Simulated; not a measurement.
ScCuO₂: single run

Launch command:

```bash
dft run input.yaml --threads 1 --pin off --max-ram 2560MiB --backend cpu --events-out ev --progress --plain --runs-dir out
```

input.yaml:

```yaml
crystal:
  lattice:
    - [3.21308487, 0.0, 0.0]
    - [-1.60654243, 2.78261394, 0.0]
    - [0.0, 0.0, 11.38339799]
  atoms:
    - { symbol: Cu, position: [0.3333, 0.6667, 0.25] }
    - { symbol: Cu, position: [0.6666, 0.3333, 0.75] }
    - { symbol: Sc, position: [0.0, 0.0, 0.0] }
    - { symbol: Sc, position: [0.0, 0.0, 0.5] }
    - { symbol: O, position: [0.3333, 0.6667, 0.08955] }
    - { symbol: O, position: [0.6666, 0.3333, 0.58955] }
    - { symbol: O, position: [0.3333, 0.6667, 0.41045] }
    - { symbol: O, position: [0.6667, 0.3334, 0.91045] }
  symmetry: { tolerance: 0.0003 }
kpoints:
  mp_grid: { grid: [6, 6, 2], shift: [0, 0, 0] }
magnetization:
  spin_polarized: true
  spin_orbit: true
scf:
  occupations: { method: gaussian, width: 0.2192 }
  max_iter: 75
hamiltonian:
  pseudopotentials: { kind: nc }
  xc: r2scan
basis:
  ecutwfc: 500
output:
  forces: true
  stress: true
  eigenvalues: true
```

Origin of the cell: a database entry, scaled a little.

Output:

```
Error: 2 input errors — fix all and re-run
  1. inconsistent input (magnetization.spin_orbit, magnetization.noncollinear): true requires noncollinear: true — spin–orbit coupling acts on 2-spinor wavefunctions; set both flags
  2. inconsistent input (magnetization.spin_orbit, hamiltonian.pseudopotentials.kind): true requires a fully-relativistic hamiltonian.pseudopotentials.kind (nc_fr or paw_fr), or kind: all_electron without datasets and paw, which then solves Dirac's equation on LAPW. paw_fr resolves this project's PAW files (source: dft) by j as it reads them
```

Q: What went wrong?

A: It holds spin-orbit coupling on scalar files: `magnetization` typed as { spin_polarized: true, spin_orbit: true }; `hamiltonian.pseudopotentials` typed as { kind: nc }. The program refused the input.

The run behind this (8 atoms in its input) lasted 0.03 s of wall time on one thread of AMD EPYC 9R14 (Zen 4). The host was shared with other jobs. The program was a development build.
